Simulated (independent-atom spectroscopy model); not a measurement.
# Ni₃Te₂: calculated X-ray and electron spectroscopy data

Density 8.229 g/cm³ (from a cell in the Crystallography Open Database); formula mass 431 g/mol; mass fractions Ni 40.8 %, Te 59.2 %.

**X-ray optical constants.** With n = 1 − δ + iβ, δ and β are computed by summing Henke factors over the formula unit; they are rough near edges. The attenuation length counts photoabsorption alone, and no critical angle is given where β exceeds 0.3 δ.

```tsv
hν (eV)	δ	β	attenuation length (μm)	critical angle (°)
277	8.708e-03	3.896e-03	0.0914	–
325	6.578e-03	2.681e-03	0.113	–
676.8	1.647e-03	1.259e-03	0.116	–
698	1.598e-03	1.149e-03	0.123	–
2293.2	2.684e-04	4.707e-05	0.914	1.33
3780	9.441e-05	7.837e-06	3.33	0.787
4510.8	6.267e-05	1.003e-05	2.18	0.641
6930.3	2.999e-05	3.191e-06	4.46	0.444
7470	2.575e-05	2.428e-06	5.44	0.411
9251.7	1.706e-05	1.902e-06	5.61	0.335
```

The total electron density is 2.16 per Å³.

**Photon attenuation.** Computed as the mass-weighted sum of elemental attenuation coefficients from the Elam tables.

```
hν (keV)  μ/ρ (cm²/g)  half-value layer (mm)  photo (%)  coherent (%)  incoherent (%)
      15        58.96                 0.0143       97.5           2.4             0.1
      20        27.00                 0.0312       96.0           3.6             0.4
      50        7.786                  0.108       95.2           3.2             1.5
    52.4        6.869                  0.123       94.8           3.4             1.7
   59.54        4.882                  0.173       93.6           3.9             2.5
   140.5       0.5486                   1.54       72.0           7.7            20.3
     200       0.2675                   3.15       53.3           8.3            38.4
     511      0.08927                   9.44       12.4           4.1            83.5
     567      0.08299                   10.1       10.3           3.6            86.0
     709      0.07184                   11.7        7.1           2.7            90.3
```

**Photoelectron survey.** Peak areas are calculated for a homogeneous solid (computed cross sections, dipole angular factors, TPP-2M paths, tabulated binding energies of the elements, no chemical shifts). The TPP-2M gap parameter is set to 0, which shortens the paths if the solid is an insulator. Listed are full shells bound by more than 14 eV, with kinetic energy above 150 eV and area above 1 % of the strongest (a doublet is listed only if both partners pass the cuts on binding and kinetic energy, and then whole if its stronger partner passes 1 %); Auger lines and the 2s levels of N, O and F are left out, and shallow levels are bands in real solids.

Conditions: photon energy 1486.7 eV, 54.7° between source and analyser.

| binding energy (eV) | assignment | relative intensity |
| --- | --- | --- |
| 40.4 | Te 4d5/2 | 16.9 |
| 41.9 | Te 4d3/2 | 11.8 |
| 66.2 | Ni 3p3/2 | 17.1 |
| 68.0 | Ni 3p1/2 | 8.9 |
| 103.3 | Te 4p | 23.8 |
| 110.8 | Ni 3s | 10.3 |
| 169.4 | Te 4s | 6.7 |
| 573.0 | Te 3d5/2 | 100.0 |
| 583.4 | Te 3d3/2 | 68.6 |
| 820.8 | Te 3p3/2 | 46.4 |
| 852.7 | Ni 2p3/2 | 92.0 |
| 870.0 | Ni 2p1/2 | 46.7 |
| 870.8 | Te 3p1/2 | 21.1 |
| 1006.0 | Te 3s | 12.8 |
| 1008.6 | Ni 2s | 28.0 |

**Electron-excited X-ray lines.** Calculated thin-foil intensities (RBEB ionisation, xraylib yields and rates) for an ideal detector. Only a fixed set of main lines is modelled (Kα, Kβ; from Sc Lℓ, Lη, Lα, Lβ1-4,6,15, Lγ1-3; from Gd Mα and Mβ, which are rough), and Siegbahn partners within 80 eV are merged at their weighted mean. Lines under 0.5 % are left out.

Conditions: 100 keV beam, spectrum up to 10 keV.

Peaks as energy (keV) (assignment, relative intensity): 0.743 (Ni Lℓ, 7.4), 0.760 (Ni Lη, 1.9), 0.851 (Ni Lα1,2, 100.0), 0.868 (Ni Lβ1, 27.5), 0.940 (Ni Lβ3,4, 5.3), 3.335 (Te Lℓ, 2.4), 3.606 (Te Lη, 0.79), 3.768 (Te Lα1,2, 62.4), 4.029 (Te Lβ1, 28.0), 4.101 (Te Lβ3,4, 11.4), 4.302 (Te Lβ2,15, 8.3), 4.572 (Te Lγ1, 3.8), 4.829 (Te Lγ2,3, 2.4), 7.472 (Ni Kα1,2, 93.6), 8.265 (Ni Kβ1,3, 12.7).
